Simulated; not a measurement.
# One atom moved over a plane in HCl

The calculation used DFT PBEsol, scalar-relativistic, plane waves, PAW. Settings: plane waves to 420 eV, k-mesh 16×16×16 (Γ-centred), Gaussian smearing 0.15 eV. No spin polarisation. Energies are free energies at this smearing, counted from the undisturbed cell; pressure is positive in compression.

Zero of the scan (as given, not relaxed at this level; it stands at -10.8 GPa, and it needn't be the usual structure):

```
H Cl
1.0
     0.00000    2.67500    2.85500
     2.51500    0.00000    2.85500
     2.51500    2.67500    0.00000
H Cl
1 1
Cartesian
  0.0000 0.0000 0.0000
  2.5150 2.6750 2.8550
```

Atom 2 (Cl) is moved by p along (0.000, 1.000, 0.000) and q along (0.000, 0.000, 1.000) (Å), all else fixed. Points are written (p, q). At -11 GPa the given cell is far from its own equilibrium, so these figures belong to a strongly strained crystal.

p was sampled at -0.200, -0.100, 0.000, 0.100, 0.200 and q at -0.200, -0.100, 0.000, 0.100, 0.200.

Task: Where on the computed points is the energy highest, and how high?

Result: At (0.000, 0.000): 0.00 eV/cell.

Task: Away from (0, 0), which computed point is lowest?

Result: (-0.200, -0.200), (-0.200, 0.200), (0.200, -0.200), (0.200, 0.200): -0.11 eV/cell.

The map, in eV/cell:

```
 p \ q  -0.200  -0.100  0.000  0.100  0.200
-0.200   -0.11   -0.08  -0.08  -0.08  -0.11
-0.100   -0.05   -0.03  -0.02  -0.03  -0.05
 0.000   -0.04   -0.01   0.00  -0.01  -0.04
 0.100   -0.05   -0.03  -0.02  -0.03  -0.05
 0.200   -0.11   -0.08  -0.08  -0.08  -0.11
```

Run times: 9 of the runs behind this (PBEsol single point; inputs of 2 atoms) took 8.4 to 44 s of wall time each (median 17 s), on one thread of Arm Neoverse V2. Launch command: `dft run input.yaml --threads 1 --pin off --max-ram 2560MiB --backend cpu --events-out ev --progress --plain --runs-dir out`. The hosts were shared with other jobs. The program was a development build.
